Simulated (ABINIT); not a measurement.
Input of an ABINIT 10.8.3 (patched build) run:

File run.abi:

```
# Datasets: ground state, then fixed potential
ndtset 2

# Pseudopotentials
pp_dirpath "./"
pseudos "Pd.GGA_PBE-JTH.xml, Ti.GGA_PBE-JTH.xml"

# Structure
acell 3.18 3.18 3.18 Angstrom
rprim
     1.0000000000     0.0000000000     0.0000000000
     0.0000000000     1.0000000000     0.0000000000
     0.0000000000     0.0000000000     1.0000000000
ntypat 2
znucl 46 22
natom 2
typat 1 2
xcart
     0.0000000000     0.0000000000     0.0000000000
     3.0046645382     3.0046645382     3.0046645382

# Plane-wave basis
ecut 598.650497 eV
pawecutdg 44.0

# Exchange and correlation
ixc -144130

# Bands and occupations
occopt 3
tsmear 0.00183747

# SCF cycle
nstep 100

# Output
iomode 3
prtwf 0
prteig 0
prtebands 0
enunit 1
prtden1 1

# Dataset 1
kptopt1 1
ngkpt1 8 8 8
nshiftk1 1
shiftk1 0.0 0.0 0.0
nband1 19
tolvrs1 1.0e-9

# Dataset 2: bands along G-X-M-G-R-X
iscf2 -2
getden2 1
nband2 25
nbdbuf2 4
tolwfr2 1.0e-11
kptopt2 -5
ndivsm2 8
prteig2 1
kptbounds2
     0.0000000000     0.0000000000     0.0000000000
     0.0000000000     0.5000000000     0.0000000000
     0.5000000000     0.5000000000     0.0000000000
     0.0000000000     0.0000000000     0.0000000000
     0.5000000000     0.5000000000     0.5000000000
     0.0000000000     0.5000000000     0.0000000000
```

Potentials or basis: JTH PAW PBE v2.0.

Run with:

```sh
$ abinit run.abi > log 2>&1
```

(1) Predict the band gap on the k mesh.

(2) Predict the pressure.

Answers

(1) none (metal or under the smearing width).

(2) 6.0 GPa.

Caveat: the PAW data sets were made with another functional, which shifts forces and pressure a little.

Run time: the rPW86PBE band structure behind this (2 atoms in its input) took 1.8 min (wall time) on one thread of Arm Neoverse V1. The host was shared with other jobs.
